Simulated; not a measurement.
Input, command and steps of a relaxation.

```yaml
crystal:
  lattice:
    - [0.0, -7.7921502988, 5.5019999418]
    - [0.0, 7.7921502988, 5.5019999418]
    - [-7.7921502988, 0.0, -5.5019999418]
  atoms:
    - { symbol: Al, position: [0.499540816, 0.2500894703, 0.2496896152] }
    - { symbol: Al, position: [0.2494562651, 0.5000335208, 0.249479352] }
    - { symbol: Al, position: [0.7496666997, 1.83106e-05, 0.2497714432] }
    - { symbol: Al, position: [-0.0004818206, 0.749858055, 0.2494469272] }
    - { symbol: Al, position: [0.7494088039, 0.4998412148, 0.7493943503] }
    - { symbol: Al, position: [0.9993957163, 0.2498055825, 0.7492964459] }
    - { symbol: Al, position: [0.4994954483, 0.7500845545, 0.7496033429] }
    - { symbol: Al, position: [0.2497025294, -7.89191e-05, 0.7496680627] }
    - { symbol: Al, position: [0.4963011487, -0.0006430079, 0.498372642], spin: 0.2 }
    - { symbol: Ga, position: [0.2493419208, 0.2500199768, 0.4995201366] }
    - { symbol: Ga, position: [0.7496306598, 0.7498806796, 0.4995425259] }
    - { symbol: Ga, position: [-0.0005889094, 0.4998989204, 0.4994711463] }
    - { symbol: Ga, position: [0.749775812, 0.2501925539, 0.9997248104] }
    - { symbol: Ga, position: [0.999399755, 0.9998665875, 0.9994462624] }
    - { symbol: Ga, position: [0.4993647153, 0.499896656, 0.9994656427] }
    - { symbol: Ga, position: [0.2495492541, 0.749969099, 0.9993307403] }
    - { symbol: P, position: [0.250051456, 0.00060911, -0.000376142] }
    - { symbol: P, position: [0.0001907612, 0.2504866411, -0.0005297182] }
    - { symbol: P, position: [0.5002197076, 0.7505695095, -0.0004006627] }
    - { symbol: P, position: [0.7499526739, 0.5005841152, -0.0004834135] }
    - { symbol: P, position: [0.5003859103, 0.2496216377, 0.4978607079], spin: 0.2 }
    - { symbol: P, position: [0.7514314882, 0.0021719062, 0.5005392796], spin: 0.2 }
    - { symbol: P, position: [0.250047656, 0.5005690803, 0.4995484272] }
    - { symbol: P, position: [0.0001635634, 0.7505330341, 0.4995588552] }
    - { symbol: P, position: [0.7489087838, 0.2493538303, 0.2494955634] }
    - { symbol: P, position: [0.4989173514, 0.4993984256, 0.2494946767] }
    - { symbol: P, position: [0.998930595, 0.9993310064, 0.249461464] }
    - { symbol: P, position: [0.245672774, 0.7469879305, 0.2478566196], spin: 0.2 }
    - { symbol: P, position: [0.9989799515, 0.4994039245, 0.7495352326] }
    - { symbol: P, position: [0.2489157653, 0.2493042864, 0.7495380625] }
    - { symbol: P, position: [0.7488853363, 0.7493138383, 0.749521707] }
    - { symbol: P, position: [0.4984591906, 1.0008782717, 0.7482013469], spin: 0.2 }
  host:
    lattice:
      - [3.8960751494, 0.0, 0.0]
      - [0.0, 3.8960751494, 0.0]
      - [0.0, 0.0, 5.5019999418]
    atoms:
      - { symbol: Al, position: [0.5, 0.5, 0.5] }
      - { symbol: Ga, position: [0.0, 0.0, 0.0] }
      - { symbol: P, position: [0.0, 0.5, 0.2511565517] }
      - { symbol: P, position: [0.5, 0.0, 0.7488434483] }
total_charge: 1
basis:
  ecutwfc: 420
  xc_grid: 2
kpoints:
  mp_grid: { grid: [2, 2, 2], shift: [0.5, 0.5, 0.5] }
hamiltonian:
  xc: pbe
scf:
  occupations: { method: gaussian, width: 0.01 }
output:
  forces: true
  stress: false
  eigenvalues: true
  populations: true
  charged_corrections:
    defect_position: [0.5, 0.0, 0.5]
    epsilon: [[11.5754, 0.0, 0.0], [0.0, 11.5754, 0.0], [0.0, 0.0, 11.6347]]
  write_density: true
  write_potential: true
  elf: true
  volumetric_format: npy
magnetization:
  spin_polarized: true
relax:
  adjacent_minimum: "off"
  f_tol: 0.025
  max_steps: 45
```

```bash
dft run input.yaml --threads 4 --pin off --max-ram 10240MiB --backend cpu --events-out ev --progress --plain --runs-dir out
```

Level of theory: DFT PBE, scalar-relativistic, plane waves, PAW.

The cell holds a point defect: Al on a Ga site (a), charge +1.

Of 6 frames 6 are shown, positions in Å and forces in eV/Å; the SCF threshold varies from step to step.

```xyz
32
Lattice="0.0000 -7.7922 5.5020 0.0000 7.7922 5.5020 -7.7922 0.0000 -5.5020" Properties=species:S:1:pos:R:3:forces:R:3 pbc="T T T" step=1 free_energy_over_end_meV_per_atom=0.63
Al   -1.9456   -1.9438    2.7507    0.0296    0.0300    0.0091
Al   -1.9440    1.9525    2.7511    0.0211    0.0083   -0.0174
Al   -1.9463   -5.8414    2.7505   -0.0502   -0.0397   -0.0419
Al   -1.9437    5.8468    2.7506    0.0280    0.0250   -0.0475
Al   -5.8394   -1.9447    2.7502    0.0530    0.0052   -0.0695
Al   -5.8386   -5.8409    2.7505   -0.0072   -0.0145   -0.0152
Al   -5.8410    1.9526    2.7509   -0.0164    0.1142    0.0594
Al   -5.8415   -1.9463   -2.7512   -0.0264   -0.0218   -0.0236
Al   -3.8834   -3.8723   -0.0149    0.1079   -0.2110    0.0909
Ga   -3.8923    0.0053   -0.0009   -0.0066   -0.0370    0.0568
Ga   -3.8925    0.0019    5.5018    0.0057    0.0386    0.0650
Ga   -3.8920    3.8999   -0.0009   -0.0139   -0.0123   -0.0287
Ga   -7.7900   -3.8928    0.0013    0.0242   -0.0078   -0.0704
Ga   -7.7878    0.0036    5.5010   -0.0031   -0.0083   -0.0019
Ga   -7.7880    0.0041   -0.0011   -0.0109   -0.0350   -0.0286
Ga   -7.7869    3.8993    0.0010   -0.0240   -0.0068   -0.0809
P     0.0029   -1.9437    1.3812    0.0345    0.0093    0.0089
P     0.0041    1.9503    1.3821   -0.0246   -0.0123   -0.0054
P     0.0031    1.9508    6.8840    0.0141    0.0373    0.0153
P     0.0038   -1.9431    6.8831    0.0030    0.0489    0.0094
P    -3.8794   -1.9540    1.3873   -0.1162    0.0810   -0.0715
P    -3.9003   -5.8383    1.3924    0.0962    0.1376   -0.2392
P    -3.8926    1.9521    1.3814    0.0024   -0.0291   -0.0241
P    -3.8926    5.8470    1.3818    0.0013    0.0428   -0.0371
P    -1.9441   -3.8926    4.1197    0.0467    0.0048    0.0869
P    -1.9441    0.0037    4.1200    0.0123    0.0040    0.0322
P    -1.9438    0.0031    9.6219    0.0127    0.0226    0.0210
P    -1.9313    3.9063    4.0979   -0.1107   -0.0694    0.2467
P    -5.8405   -3.8928    4.1202   -0.0093    0.0101    0.0894
P    -5.8405    0.0030   -1.3828   -0.0037    0.0263    0.0582
P    -5.8404    0.0033    4.1192   -0.0018    0.0031    0.0195
P    -5.8301    3.9149    4.1328   -0.0677   -0.1443   -0.0662
32
Lattice="0.0000 -7.7922 5.5020 0.0000 7.7922 5.5020 -7.7922 0.0000 -5.5020" Properties=species:S:1:pos:R:3:forces:R:3 pbc="T T T" step=2 free_energy_over_end_meV_per_atom=0.18
Al   -1.9485   -1.9406    2.7478   -0.0012    0.0075    0.0029
Al   -1.9428    1.9570    2.7543    0.0105    0.0098   -0.0216
Al   -1.9500   -5.8421    2.7470   -0.0181   -0.0236   -0.0128
Al   -1.9424    5.8394    2.7569    0.0082   -0.0002   -0.0376
Al   -5.8371   -1.9443    2.7466    0.0394    0.0122   -0.0231
Al   -5.8308   -5.8390    2.7430   -0.0145   -0.0318    0.0039
Al   -5.8421    1.9542    2.7498   -0.0166    0.0507    0.0207
Al   -5.8408   -1.9495   -2.7494   -0.0076   -0.0162   -0.0057
Al   -3.8925   -3.8830   -0.0070    0.0393   -0.0751    0.0458
Ga   -3.8923    0.0065    0.0003   -0.0022   -0.0401    0.0358
Ga   -3.8907    0.0032    5.5031   -0.0096    0.0082    0.0290
Ga   -3.8900    3.8997   -0.0018   -0.0071   -0.0094   -0.0171
Ga   -7.7858   -3.8923   -0.0004    0.0092   -0.0079   -0.0558
Ga   -7.7866    0.0025    5.5013   -0.0017   -0.0047   -0.0260
Ga   -7.7878    0.0050   -0.0021   -0.0081   -0.0063   -0.0243
Ga   -7.7892    3.9007   -0.0028   -0.0146   -0.0125   -0.0626
P     0.0054   -1.9440    1.3823    0.0131    0.0167    0.0175
P     0.0039    1.9502    1.3818   -0.0054    0.0170    0.0313
P     0.0024    1.9550    6.8833    0.0262   -0.0030    0.0256
P     0.0032   -1.9399    6.8839   -0.0065   -0.0011    0.0275
P    -3.8872   -1.9505    1.3789   -0.0457    0.0345   -0.0241
P    -3.8919   -5.8338    1.3753    0.0191    0.0538   -0.0536
P    -3.8911    1.9515    1.3814    0.0086   -0.0049   -0.0058
P    -3.8903    5.8491    1.3813    0.0033    0.0284   -0.0010
P    -1.9390   -3.8914    4.1227    0.0004    0.0079    0.0329
P    -1.9431    0.0058    4.1215    0.0121   -0.0239    0.0038
P    -1.9428    0.0037    9.6228    0.0046    0.0279    0.0087
P    -1.9468    3.8996    4.1223   -0.0049   -0.0003    0.0567
P    -5.8398   -3.8921    4.1235   -0.0096    0.0103    0.0277
P    -5.8396    0.0068   -1.3818    0.0037    0.0217    0.0066
P    -5.8389    0.0037    4.1195   -0.0014   -0.0138    0.0139
P    -5.8340    3.9031    4.1276   -0.0229   -0.0317   -0.0195
32
Lattice="0.0000 -7.7922 5.5020 0.0000 7.7922 5.5020 -7.7922 0.0000 -5.5020" Properties=species:S:1:pos:R:3:forces:R:3 pbc="T T T" step=3 free_energy_over_end_meV_per_atom=0.13
Al   -1.9500   -1.9408    2.7464    0.0031   -0.0011   -0.0068
Al   -1.9430    1.9613    2.7496   -0.0256   -0.0315   -0.0102
Al   -1.9522   -5.8451    2.7459    0.0227    0.0195   -0.0165
Al   -1.9421    5.8381    2.7483   -0.0177    0.0354   -0.0187
Al   -5.8303   -1.9413    2.7441   -0.0401    0.0008    0.0043
Al   -5.8314   -5.8445    2.7450   -0.0309    0.0160   -0.0089
Al   -5.8413    1.9616    2.7508    0.0191   -0.0337   -0.0185
Al   -5.8406   -1.9524   -2.7513    0.0103    0.0325   -0.0256
Al   -3.8879   -3.8939    0.0003   -0.0217    0.0429    0.0085
Ga   -3.8921   -0.0114    0.0086   -0.0107    0.0962   -0.0786
Ga   -3.8952    0.0070    5.5083    0.0102   -0.0059   -0.0723
Ga   -3.8956    3.8926   -0.0083    0.0088    0.0155    0.0298
Ga   -7.7794   -3.8949   -0.0175   -0.0497    0.0024    0.0615
Ga   -7.7884    0.0005    5.4924    0.0025    0.0174   -0.0125
Ga   -7.7914    0.0012   -0.0077    0.0012   -0.0068   -0.0256
Ga   -7.7954    3.8959   -0.0213    0.0342    0.0056    0.0849
P     0.0065   -1.9417    1.3862   -0.0153   -0.0235   -0.0139
P     0.0049    1.9561    1.3877    0.0326    0.0028   -0.0204
P     0.0063    1.9570    6.8896   -0.0279    0.0163   -0.0145
P     0.0058   -1.9410    6.8897    0.0325   -0.0100   -0.0152
P    -3.8902   -1.9500    1.3769    0.0222   -0.0633    0.0429
P    -3.8909   -5.8283    1.3767    0.0057   -0.0276    0.0350
P    -3.8903    1.9516    1.3819    0.0015   -0.0106    0.0238
P    -3.8900    5.8535    1.3817    0.0004   -0.0329    0.0303
P    -1.9406   -3.8884    4.1285   -0.0038    0.0006   -0.0208
P    -1.9440    0.0072    4.1227   -0.0107    0.0148    0.0371
P    -1.9445    0.0078    9.6255   -0.0092   -0.0277    0.0387
P    -1.9507    3.9042    4.1294   -0.0067   -0.0170   -0.0335
P    -5.8410   -3.8876    4.1275    0.0157   -0.0008   -0.0393
P    -5.8369    0.0096   -1.3774    0.0130   -0.0249    0.0457
P    -5.8372    0.0063    4.1223    0.0123    0.0108    0.0265
P    -5.8298    3.9042    4.1304    0.0219   -0.0125   -0.0174
32
Lattice="0.0000 -7.7922 5.5020 0.0000 7.7922 5.5020 -7.7922 0.0000 -5.5020" Properties=species:S:1:pos:R:3:forces:R:3 pbc="T T T" step=4 free_energy_over_end_meV_per_atom=0.05
Al   -1.9502   -1.9404    2.7463   -0.0036    0.0057   -0.0255
Al   -1.9429    1.9580    2.7509   -0.0082   -0.0056   -0.0226
Al   -1.9508   -5.8441    2.7453    0.0021   -0.0021   -0.0245
Al   -1.9416    5.8404    2.7501   -0.0062    0.0058   -0.0259
Al   -5.8328   -1.9410    2.7449   -0.0123    0.0063   -0.0195
Al   -5.8325   -5.8437    2.7447   -0.0146   -0.0061   -0.0197
Al   -5.8413    1.9578    2.7504   -0.0013   -0.0026   -0.0216
Al   -5.8411   -1.9507   -2.7514   -0.0004    0.0064   -0.0231
Al   -3.8897   -3.8917   -0.0002   -0.0041    0.0109   -0.0065
Ga   -3.8928   -0.0008    0.0041   -0.0029    0.0093   -0.0408
Ga   -3.8928    0.0053    5.5044   -0.0015    0.0011   -0.0400
Ga   -3.8938    3.8961   -0.0038   -0.0118    0.0062   -0.0161
Ga   -7.7848   -3.8943   -0.0115   -0.0071    0.0020   -0.0101
Ga   -7.7874    0.0031    5.4939   -0.0068    0.0049   -0.0365
Ga   -7.7900    0.0012   -0.0082   -0.0022   -0.0040   -0.0321
Ga   -7.7911    3.8973   -0.0127   -0.0022    0.0016   -0.0094
P     0.0056   -1.9419    1.3841    0.0000   -0.0038    0.0247
P     0.0053    1.9549    1.3854    0.0127   -0.0009    0.0230
P     0.0054    1.9554    6.8869   -0.0025   -0.0005    0.0199
P     0.0063   -1.9412    6.8869    0.0071    0.0010    0.0230
P    -3.8904   -1.9504    1.3775    0.0085   -0.0078    0.0218
P    -3.8909   -5.8311    1.3764    0.0042   -0.0057    0.0261
P    -3.8902    1.9513    1.3831    0.0071   -0.0029    0.0299
P    -3.8900    5.8526    1.3828    0.0055   -0.0058    0.0310
P    -1.9420   -3.8891    4.1261    0.0074   -0.0021    0.0169
P    -1.9436    0.0056    4.1236    0.0036    0.0020    0.0306
P    -1.9443    0.0072    9.6262    0.0064   -0.0046    0.0347
P    -1.9495    3.9019    4.1274    0.0088   -0.0010    0.0089
P    -5.8396   -3.8887    4.1250    0.0114   -0.0020    0.0187
P    -5.8371    0.0080   -1.3768    0.0028    0.0012    0.0262
P    -5.8367    0.0055    4.1232    0.0028   -0.0059    0.0289
P    -5.8315    3.9018    4.1280   -0.0027   -0.0010    0.0097
32
Lattice="0.0000 -7.7922 5.5020 0.0000 7.7922 5.5020 -7.7922 0.0000 -5.5020" Properties=species:S:1:pos:R:3:forces:R:3 pbc="T T T" step=5 free_energy_over_end_meV_per_atom=0.01
Al   -1.9505   -1.9393    2.7454   -0.0016    0.0086   -0.0225
Al   -1.9429    1.9562    2.7491    0.0061    0.0104   -0.0097
Al   -1.9501   -5.8452    2.7440   -0.0027    0.0031   -0.0112
Al   -1.9413    5.8423    2.7476   -0.0003   -0.0001    0.0008
Al   -5.8334   -1.9398    2.7443   -0.0013    0.0087   -0.0144
Al   -5.8343   -5.8454    2.7446    0.0042    0.0049   -0.0149
Al   -5.8416    1.9566    2.7492   -0.0006    0.0044   -0.0134
Al   -5.8415   -1.9495   -2.7532    0.0000    0.0042   -0.0057
Al   -3.8896   -3.8921    0.0011   -0.0050    0.0078   -0.0124
Ga   -3.8934    0.0013   -0.0003    0.0066   -0.0007   -0.0102
Ga   -3.8928    0.0049    5.4998    0.0039    0.0052   -0.0061
Ga   -3.8950    3.8963   -0.0035   -0.0044    0.0165   -0.0092
Ga   -7.7865   -3.8945   -0.0122    0.0075    0.0082   -0.0009
Ga   -7.7879    0.0038    5.4894    0.0029    0.0089   -0.0042
Ga   -7.7903   -0.0006   -0.0128    0.0076    0.0062    0.0019
Ga   -7.7905    3.8969   -0.0130   -0.0092    0.0108   -0.0056
P     0.0050   -1.9410    1.3855    0.0002   -0.0069    0.0109
P     0.0066    1.9546    1.3867   -0.0044   -0.0104    0.0098
P     0.0053    1.9543    6.8877    0.0022   -0.0106    0.0071
P     0.0077   -1.9405    6.8884   -0.0039   -0.0047    0.0062
P    -3.8906   -1.9496    1.3788    0.0040    0.0006    0.0121
P    -3.8907   -5.8324    1.3784   -0.0033   -0.0068    0.0166
P    -3.8897    1.9507    1.3858   -0.0011   -0.0100    0.0137
P    -3.8895    5.8534    1.3855    0.0001   -0.0064    0.0056
P    -1.9424   -3.8888    4.1273    0.0022   -0.0131    0.0094
P    -1.9432    0.0057    4.1263   -0.0060   -0.0058    0.0068
P    -1.9438    0.0075    9.6293   -0.0020   -0.0083    0.0044
P    -1.9487    3.9019    4.1277    0.0062   -0.0005    0.0008
P    -5.8382   -3.8883    4.1261    0.0033   -0.0130    0.0122
P    -5.8368    0.0080   -1.3742   -0.0056   -0.0040    0.0009
P    -5.8363    0.0053    4.1259   -0.0064   -0.0104    0.0092
P    -5.8321    3.9013    4.1279    0.0008    0.0033    0.0120
32
Lattice="0.0000 -7.7922 5.5020 0.0000 7.7922 5.5020 -7.7922 0.0000 -5.5020" Properties=species:S:1:pos:R:3:forces:R:3 pbc="T T T" step=6 free_energy_over_end_meV_per_atom=0.00
Al   -1.9506   -1.9387    2.7433    0.0041    0.0082    0.0017
Al   -1.9423    1.9562    2.7485    0.0076    0.0132    0.0017
Al   -1.9499   -5.8458    2.7426   -0.0004    0.0048    0.0049
Al   -1.9417    5.8425    2.7477    0.0047    0.0034    0.0067
Al   -5.8343   -1.9395    2.7431    0.0063    0.0086   -0.0004
Al   -5.8346   -5.8453    2.7430    0.0082    0.0070    0.0023
Al   -5.8418    1.9563    2.7486    0.0022    0.0115    0.0011
Al   -5.8414   -1.9487   -2.7538    0.0016    0.0029    0.0057
Al   -3.8899   -3.8909    0.0005    0.0020   -0.0038   -0.0051
Ga   -3.8928    0.0024   -0.0036    0.0049    0.0016    0.0076
Ga   -3.8924    0.0053    5.4979    0.0036    0.0066    0.0089
Ga   -3.8955    3.8985   -0.0038    0.0050    0.0098   -0.0069
Ga   -7.7859   -3.8937   -0.0107    0.0062    0.0091   -0.0042
Ga   -7.7879    0.0047    5.4886    0.0029    0.0075    0.0090
Ga   -7.7892   -0.0006   -0.0134    0.0059    0.0112    0.0077
Ga   -7.7915    3.8982   -0.0122   -0.0003    0.0100   -0.0044
P     0.0052   -1.9411    1.3866   -0.0018   -0.0078   -0.0032
P     0.0065    1.9533    1.3876   -0.0074   -0.0093   -0.0026
P     0.0055    1.9530    6.8881   -0.0007   -0.0092   -0.0023
P     0.0070   -1.9405    6.8895   -0.0057   -0.0099   -0.0030
P    -3.8906   -1.9488    1.3796   -0.0064   -0.0015   -0.0009
P    -3.8908   -5.8330    1.3795   -0.0036    0.0011   -0.0047
P    -3.8894    1.9495    1.3873   -0.0050   -0.0089   -0.0026
P    -3.8893    5.8534    1.3868   -0.0036   -0.0039   -0.0051
P    -1.9415   -3.8901    4.1280   -0.0044   -0.0101    0.0036
P    -1.9432    0.0051    4.1273   -0.0051   -0.0110   -0.0042
P    -1.9433    0.0065    9.6300   -0.0039   -0.0043   -0.0092
P    -1.9481    3.9017    4.1277   -0.0038   -0.0057    0.0018
P    -5.8382   -3.8896    4.1272   -0.0044   -0.0110    0.0035
P    -5.8373    0.0080   -1.3743   -0.0050   -0.0064   -0.0060
P    -5.8372    0.0039    4.1273   -0.0030   -0.0087   -0.0038
P    -5.8324    3.9018    4.1286   -0.0006   -0.0047    0.0024
```

It took 4 min on 4 threads of Intel(R) Xeon(R) Platinum 8488C (Sapphire Rapids) (shared host), peak memory 2.1 GiB.